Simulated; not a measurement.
This input for Cr₂B was spoiled on purpose:

```yaml
crystal:
  lattice:
    - [-2.5532451064, 2.5532451064, 2.1241621672]
    - [2.5532451064, -2.5532451064, 2.1241621672]
    - [2.5532451064, 2.5532451064, -2.1241621672]
  atoms:
    - { symbol: Cr, position: [0.6659569369, 0.1659569369, 0.8319138738], spin: 2.0 }
    - { symbol: Cr, position: [0.1659569369, 0.3340430631, 0.5], spin: 2.0 }
    - { symbol: Cr, position: [0.3340430631, 0.8340430631, 0.1680861262], spin: 2.0 }
    - { symbol: Cr, position: [0.8340430631, 0.6659569369, 0.5], spin: 2.0 }
    - { symbol: B, position: [0.25, 0.25, 0.0] }
    - { symbol: B, position: [0.75, 0.75, 0.0] }
basis:
  ecutwfc: 500
  ecutrho_ratio: 4
kpoints:
  mp_grid: { grid: [8, 8, 8] }
hamiltonian:
  xc: r2scan
scf:
  occupations: { method: fixed }
  max_iter: 80
output:
  forces: true
  stress: true
magnetization:
  spin_polarized: true
```

Launched as:
```sh
dft run input.yaml --threads 4 --pin off --max-ram 7168MiB --backend cpu --events-out ev --progress --plain --runs-dir out
```

Problem. What is wrong with it?

Solution. Fixed occupations whatever the gap. Against the sound input: scf.occupations: {"method": "gaussian", "width": 0.05} → {"method": "fixed"} (the cap on iterations is only a precaution).

What the program printed:

```
Error: inconsistent input (scf.occupations.method, magnetization): a σ = 0 step fill (method: fixed, or a smearing width below the step floor) with no hard lock on the total moment puts the same N_el/2 bands in each spin channel, which gives a total moment of zero, but the starting moments sum to +8.0000 μB; make the starting moments (crystal.atoms[].spin / magnetization.per_species / magnetization.initial_magnetization) sum to zero, or set magnetization.spin_locking.lock_magnetization: hard with an even integer magnetization.initial_magnetization, or use a smearing method with a finite width, such as fermi_dirac
```

The input was refused before any iteration. It ran for 0.16 s on 4 threads of Arm Neoverse N1, on a shared host, peak memory 0.078 GiB. The run before the change (r²SCAN, 500 eV, 8×8×8 mesh) gave:

```tsv
run	P (GPa)	gap on the mesh (eV)	cell moment (μB)	largest force component (eV/Å)
sound	0.0	metal	0.00	0.005
```

The two runs also differ in their start: the sound one had the moments 0.05, 0.05, 0.05, 0.05, 0.00, 0.00 μB typed, and went on from the state of an earlier run.

The chain of runs began from a cell as deposited in COD, expanded in volume.
